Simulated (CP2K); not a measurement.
## ZrO2 in CP2K: the effect of functional

Crystal: ZrO2.

```
Zr O
1.0
     4.86771    0.00000    0.00000
     0.00000    4.86771    0.00000
     0.00000    0.00000    3.25880
Zr O
2 4
Direct
  0.50000 0.50000 0.50000
  0.00000 0.00000 0.00000
  0.30560 0.69440 0.00000
  0.80560 0.80560 0.50000
  0.19440 0.19440 0.50000
  0.69440 0.30560 0.00000
```

Measurements of this composition are mostly on another form, of space group No. 14.

Alike in all runs:

```yaml
Program: CP2K 2026.2
Potentials_or_basis: POTENTIAL_UZH Zr GTH-PBE-q12, O GTH-PBE-q6; DZVP-MOLOPT-PBE-GTH basis
Density_cutoff: 11565 eV
k_mesh: 6 × 6 × 8
Occupations: fermi-dirac, width 0.05 eV
Spin: no spin polarisation
```

```csv
functional,gap on the mesh (eV),pressure (GPa),largest force (eV/Å)
PBE,3.57,4.9,0.03
LDA,3.45,-3.0,0.08
PBEsol,3.51,0.1,0.07
BLYP,3.59,10.1,0.04
OLYP,3.69,4.6,0.12
HLE16,?,?,?
r2SCAN,4.07,2.5,0.06
```

What does the run with functional HLE16 give?

gap on the mesh 3.75 eV; pressure -25.9 GPa; largest force 0.68 eV/Å.

Caveats: the basis of atomic orbitals isn't converged, which shifts pressures, moduli and gaps; the potentials were made for another functional, which shifts forces and pressure (some runs); the potentials were made for a functional far from this one (some runs).

A k mesh can miss the band edges.

Wall time of the runs with 6 atoms in the input: OLYP single point, 74 s; BLYP single point, 75 s; LDA band structure, 76 s; PBE single point, 76 s; PBEsol band structure, 78 s; HLE16 single point, 97 s; r2SCAN band structure, 3.4 min. They ran on one thread of Arm Neoverse V1. The times give a sense of scale, and aren't a controlled comparison. The hosts were shared with other jobs, which can slow a run.
